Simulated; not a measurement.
LaAl with scf.algorithm, scf.mixing.preconditioner changed

Level of theory: PBEsol, no spin polarisation, scalar-relativistic; plane waves to 420 eV (PAW set soft_2), k-mesh 6×6×6. These are the settings of the reference run.

Cell:

```yaml
crystal:
  lattice:
    - [4.69134, -3.84045, 0.00000]
    - [4.69134, 3.84045, 0.00000]
    - [0.00000, 0.00000, 5.64943]
  atoms:
    - { symbol: Al, position: [0.30651, 0.69349, 0.75000] }
    - { symbol: Al, position: [0.69349, 0.30651, 0.25000] }
    - { symbol: Al, position: [0.00000, 0.00000, 0.50000] }
    - { symbol: Al, position: [0.00000, 0.00000, 0.00000] }
    - { symbol: La, position: [0.48743, 0.15505, 0.75000] }
    - { symbol: La, position: [0.51257, 0.84495, 0.25000] }
    - { symbol: La, position: [0.84495, 0.51257, 0.75000] }
    - { symbol: La, position: [0.15505, 0.48743, 0.25000] }
```

The reference run of this cell is solved again as a single point with these keys changed:

| key | reference run | changed run |
| --- | --- | --- |
| scf.algorithm | not typed | density_mixing |
| scf.mixing.preconditioner | not typed | local_kerker |

Problem. Does this change matter?

Solution. 

| quantity | reference run | changed run |
| --- | --- | --- |
| energy, changed less reference (meV an atom) | 0 | 0.0 |
| pressure (GPa) | 0.0 | 0.0 |
| largest force (eV/Å) | 0.00 | 0.00 |
| gap on the mesh (eV) | 0.00 | 0.00 |

The results hardly move, so these settings together matter little here, or the typed value is the one that the program takes anyway. It took 6 iterations from the trained starting density.

Caveats: a single point, atoms not relaxed again.

Time and hardware: of two timed runs behind this (inputs of 8 atoms), the shorter took 1.9 s of wall time and the longer 17 s, on 8 threads of Intel Xeon 6975P-C (Granite Rapids). For example: PBEsol cell relaxation, 17 s. Launch command: `dft run input.yaml --threads 8 --pin off --max-ram 14336MiB --backend cpu --events-out ev --progress --plain --runs-dir out`. The hosts were shared, so the times are rough. The program was a development build.
